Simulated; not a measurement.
# Ti: how the settings move a single-point run

Aim: see which settings change the result for Ti, by how much, and at what cost.

Program: an electronic-structure code. Level of theory: reference: DFT, r2SCAN, all-electron LAPW, scalar-relativistic. These are calculated values, not measurements.

## (1) The starting structure

It takes space group R-3m (No. 166, trigonal). The conventional cell has a = 4.644 Å, b = 4.644 Å, c = 2.760 Å, α = 90.00°, β = 90.00°, γ = 120.00°. Ti (site symmetry -3m) is surrounded by 8 Ti at 2.76 to 2.83 Å.

As a file:

```
CELL_PARAMETERS angstrom
-1.65833 1.62582 1.62582
1.62582 -1.65833 1.62582
1.62582 1.62582 -1.65833
ATOMIC_POSITIONS crystal
Ti 0.00000 0.00000 0.00000
```

## (2) Baseline

input.yaml reads:

```yaml
crystal:
  lattice:
    - [-1.6583343322, 1.6258179727, 1.6258179727]
    - [1.6258179727, -1.6583343322, 1.6258179727]
    - [1.6258179727, 1.6258179727, -1.6583343322]
  atoms:
    - { symbol: Ti, position: [0.0, 0.0, 0.0] }
kpoints:
  mp_grid: { grid: [18, 18, 18] }
scf:
  occupations: { method: fermi_dirac, width: 0.05 }
hamiltonian:
  xc: r2scan
  pseudopotentials: { kind: all_electron, lapw: { basis_error: 0.001 } }
output:
  forces: true
  stress: true
  eigenvalues: true
```

Started as:

```
dft run input.yaml --threads 1 --pin off --max-ram 2048MiB --backend cpu --events-out ev --progress --plain --runs-dir out
```

## (3) Variant: occupations.method methfessel_paxton, occupations.width 0.005, xc_grid 2

Changes to input.yaml since step 2:

```diff
@@ -10,3 +10,3 @@
 scf:
-  occupations: { method: fermi_dirac, width: 0.05 }
+  occupations: { method: methfessel_paxton, width: 0.005 }
 hamiltonian:
@@ -18 +18,3 @@
   eigenvalues: true
+basis:
+  xc_grid: 2
```

What does the calculation give? Wanted: for each run, ending; energy change; pressure; gap; force.

The runs gave:

```csv
run,ending,energy change,pressure (GPa),gap (eV),force (eV/Å),cycles,time
reference,converged,0,0.2,0.00,0.00,7,26 s
"1: occupations.method methfessel_paxton, occupations.width 0.005, xc_grid 2",converged,-0.2 meV/atom (σ→0),0.0,0.00,0.00,7,26 s
```

Residual by cycle in the longest SCF loop of each run; runs are numbered as in the table. The quantity is the density residual dr2, in eV.

```csv
cycle,reference,run 1
1,0.118,0.116
2,3.5e-4,3.6e-4
3,0.00214,0.00227
4,1.9e-5,1.5e-5
5,6.7e-7,4.1e-7
6,3.7e-8,7.2e-8
7,4.7e-10,2.6e-10
```

What this shows: Changing the smearing and numerical grids leaves the energy as it was (-0.2 meV/atom).

Time and hardware: two timed runs behind this took 26 s of wall time each, on one thread of Arm Neoverse V2. The hosts were shared with other jobs. The program was a development build.
